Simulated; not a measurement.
Crystal: SiO2.

```
Si O
1.0
     3.97557    2.29530    2.61654
    -3.97557    2.29530    2.61654
     0.00000   -4.59060    2.61654
Si O
3 6
Direct
  0.28433 0.50000 0.71567
  0.50000 0.71567 0.28433
  0.71567 0.28433 0.50000
  0.33352 0.66648 0.00000
  0.66648 0.00000 0.33352
  0.00000 0.33352 0.66648
  0.69051 0.50000 0.30949
  0.50000 0.30949 0.69051
  0.30949 0.69051 0.50000
```

The cell comes from a database or a generator and needn't be the stable form of this composition.

| Property | Result |
| --- | --- |
| Program | unnamed code |
| Task | relaxation of cell and atoms |
| Functional | PBE |
| Dispersion | D4 |
| Potentials or basis | built-in PAW |
| Cutoff | 420 eV (not typed: the program's choice for these potentials) |
| k mesh | 5 × 5 × 5 |
| Occupations | fermi-dirac, width 0.05 eV |
| Spin | no spin polarisation |

At the start: volume 15.92 Å³/atom.

Question: Where does the relaxation end?

Answer: It ends after 8 steps and the volume is 15.99 Å³/atom (+0.5 %); space group R32 (No. 155, to 0.05 Å).

Step by step:
```csv
step,energy change (eV),largest force (eV/Å),volume (Å³)
1,0.0000,0.4209,143.26
2,-0.0151,0.2825,144.12
3,-0.0240,0.0739,144.97
4,-0.0279,0.1384,144.16
5,-0.0294,0.0079,143.90
6,-0.0317,0.0082,143.90
7,-0.0316,0.0003,143.92
8,-0.0317,0.0003,143.92
```

Final structure:
```
Si O
1.0
     3.97098    2.29265    2.63478
    -3.97098    2.29265    2.63478
     0.00000   -4.58529    2.63478
Si O
3 6
Direct
  0.28363 0.50000 0.71637
  0.50000 0.71637 0.28363
  0.71637 0.28363 0.50000
  0.33008 0.66992 0.00000
  0.66992 0.00000 0.33008
  0.00000 0.33008 0.66992
  0.69333 0.50000 0.30667
  0.50000 0.30667 0.69333
  0.30667 0.69333 0.50000
```

Caveat: the plane-wave basis is chosen anew once the cell has moved, so the energies of steps on either side of that aren't comparable; the pressure holds a Pulay correction of +0.5 GPa for the finite cutoff.

The PBE+D4 cell relaxation behind this (9 atoms in its input) took 20 s of wall time on 4 threads of Arm Neoverse V2, with a peak memory of 0.45 GiB. The command was `dft run input.yaml --threads 4 --pin off --max-ram 11264MiB --backend cpu --events-out ev --progress --plain --runs-dir out`. The host was shared, and the program was a development build.
